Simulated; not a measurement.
# How much do the gradients of Sc4C3 depend on the method?

Cell: a computed structure from the Materials Project (it need not be an observed phase), taken as it stands.

```cif
data_Sc4C3
_symmetry_space_group_name_H-M 'I-43d'
_symmetry_Int_Tables_number 220
_cell_length_a 7.2144
_cell_length_b 7.2144
_cell_length_c 7.2144
_cell_angle_alpha 90.000
_cell_angle_beta 90.000
_cell_angle_gamma 90.000
loop_
_atom_site_label
_atom_site_type_symbol
_atom_site_symmetry_multiplicity
_atom_site_Wyckoff_symbol
_atom_site_fract_x
_atom_site_fract_y
_atom_site_fract_z
Sc Sc 16 c 0.2006 0.7994 0.2994
C C 12 b 0.7500 0.3750 0.5000
```

One atom of each set is listed; the run and its k-mesh use a cell of 14 atoms with edges of 6.25, 6.25, 6.25 Å.

First run. Level of theory: DFT, PBE, plane waves and PAW, scalar-relativistic, 420 eV cutoff, Γ-centred 6×6×6 k-points, Fermi–Dirac smearing 0.02 eV.

```tsv
site	V_zz (10²¹ V/m²)	η
Sc	1.52	0.00
C	2.19	0.00
```

Second run. The same atoms and settings, except that the functional is r2SCAN and the cutoff is 500 eV.

Question: Given the first result, estimate the second.

Answer: 

| site | V_zz | η | change of V_zz |
| --- | --- | --- | --- |
| Sc | 1.44 | 0.00 | -0.08 |
| C | 2.19 | 0.00 | 0.00 |

The largest change of V_zz is on Sc, from 1.52 to 1.44. In per cent, |V_zz| changes by -6 on Sc, 0 on C (all sites that start above 0.5).

For the first run: With a gap of 0.3 eV on this mesh, the gradients can still move by some per cent as the k-mesh gets denser.

Run times: of two timed runs behind this (inputs of 14 atoms), the shorter took 27 s of wall time and the longer 52 s, on one thread of Arm Neoverse V2. Launch command: `dft run input.yaml --threads 1 --pin off --max-ram 2560MiB --backend cpu --events-out ev --progress --plain --runs-dir out`. The hosts were shared with other jobs. The program was a development build.
